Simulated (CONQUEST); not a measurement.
**YSn3 in CONQUEST: convergence with k mesh**

YSn3:

```
Sn Y
1.0
     4.70033    0.00000    0.00000
     0.00000    4.70033    0.00000
     0.00000    0.00000    4.70033
Sn Y
3 1
Cartesian
  2.2933 2.3514 0.0381
  2.3303 0.0226 2.3894
  4.6762 2.3462 2.3543
  0.0332 0.0649 0.0090
```

The cell is a database's computed one.

The cell isn't the ideal one: atoms moved at random.

| Item | Value |
| --- | --- |
| Program | CONQUEST 1.3 |
| Task | convergence study |
| Functional | PBE |
| Potentials or basis | PseudoDojo NC PBE, SZP, grid cutoff 120 Ha |
| k mesh | 1 × 1 × 1 |
| Occupations | fermi-dirac, width 0.05 eV |
| Spin | no spin polarisation |

These are the settings of the first run; the series varies k mesh, with any setting tied to it.

Hardware: 1 thread of AMD EPYC 7B13 (Zen 3) (shared host).

| k mesh | energy less the tightest run, at zero smearing (meV/atom) | pressure (GPa) | largest force (eV/Å) | SCF cycles | CPU time (s) | peak memory (GiB) |
| --- | --- | --- | --- | --- | --- | --- |
| 1 × 1 × 1 | 2027.96 | 12.37 | 3.799 | 13 | 39 | 0.78 |
| 2 × 2 × 2 | 314.49 | 1.94 | 0.432 | 7 | 34 | 0.78 |
| 3 × 3 × 3 | -38.35 | 1.75 | 0.410 | 7 | 36 | 0.78 |
| 4 × 4 × 4 | 9.87 | 2.03 | 0.452 | 6 | 40 | 0.78 |
| 5 × 5 × 5 | 9.27 | 2.87 | 0.473 | 6 | 42 | 0.78 |
| 6 × 6 × 6 | 2.18 | 2.84 | 0.468 | 6 | 58 | 0.78 |
| 7 × 7 × 7 | -6.60 | 2.79 | 0.487 | 6 | 62 | 0.78 |
| 8 × 8 × 8 | 0.00 | 2.65 | 0.481 | 6 | 91 | 0.78 |

Not settled before the last step: the energy (to 1 meV/atom), the pressure (to 0.1 GPa), the largest force (to 0.005 eV/Å). Meshes of other sizes hit other points, so gaps and Fermi surfaces needn't settle smoothly. The tightest run that finished is the yardstick and may itself not be fully converged.

Caveat, for the tightest run too: the atomic basis is small; the basis of atomic orbitals isn't converged, which shifts pressures, moduli and gaps.
